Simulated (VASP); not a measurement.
Crystal: Fe3Se4.

```xyz
7
Lattice="6.3518 -1.7705 0.0000 6.3518 1.7705 0.0000 -2.8599 0.0000 5.5100" Properties=species:S:1:pos:R:3 pbc="T T T"
Se    0.3917    0.0000    2.6156
Se    9.4521    0.0000    2.8944
Se    5.0529    0.0000    5.2219
Se    4.7909    0.0000    0.2882
Fe    4.9219    0.0000    2.7550
Fe    7.3295    0.0000    4.4091
Fe    2.5143    0.0000    1.1009
```

```yaml
Program: VASP 6.6.1
Task: single point
Functional: PBE
Potentials_or_basis: VASP PAW PBE potentials, release 64 (Se, Fe)
Cutoff: 520 eV
k_mesh: 8 × 8 × 5
Occupations: fermi-dirac, width 0.05 eV
Spin: collinear spin, ferromagnetic start
Starting_moments: "[0.0, 0.0, 0.0, 0.0, 3.0, 3.0, 3.0] μB"
```

On this cell: pressure -5.2 GPa; largest force 0.376 eV/Å; net moment 5.72 μB per cell; site moments Se -0.03, -0.04; Fe +1.78, +2.02 μB; band gap on the k mesh none (metal or under the smearing width).

The same run follows on a disturbed copy (atoms moved at random, drawn with an rms of 0.05 Å):

```xyz
7
Lattice="6.3518 -1.7705 0.0000 6.3518 1.7705 0.0000 -2.8599 0.0000 5.5100" Properties=species:S:1:pos:R:3 pbc="T T T"
Se    0.3976   -0.0043    2.6071
Se    9.4454    0.0303    2.9103
Se    4.9852   -0.0015    5.2233
Se    4.7982    0.0116    0.2479
Fe    4.9459    0.0111    2.7840
Fe    7.3418   -0.0474    4.3853
Fe    2.5427    0.0407    1.1672
```

**Question.** What does the disturbed cell give?

**Answer.** The energy (extrapolated to zero smearing) moves by +18.5 meV/atom; pressure -5.4 GPa; largest force 0.953 eV/Å; net moment 5.93 μB per cell; site moments Se -0.03, -0.04; Fe +1.84, +2.00, +2.19 μB; band gap on the k mesh none (metal or under the smearing width).

Forces on the atoms (eV/Å):
```
Se  -0.201  0.038  0.308
Se   0.246 -0.083 -0.279
Se   0.945  0.111  0.063
Se  -0.392 -0.243  0.349
Fe  -0.072 -0.010 -0.122
Fe  -0.264  0.327  0.350
Fe  -0.262 -0.140 -0.671
```

Stress tensor (GPa, compression positive):
```
-5.33 -0.34 -0.20
-0.34 -5.67 -0.24
-0.20 -0.24 -5.21
```

Caveats: only a ferromagnetic start was run, and an antiferromagnetic order may lie lower in energy.

Of two timed runs behind this (PBE single point; inputs of 7 atoms), the shorter took 37 min of wall time and the longer 71 min, on one MPI rank of Intel Xeon Platinum 8259CL (Skylake/Cascade Lake). Launch command: `mpirun -np 1 vasp_std > vasp.out`. The hosts were shared with other jobs.
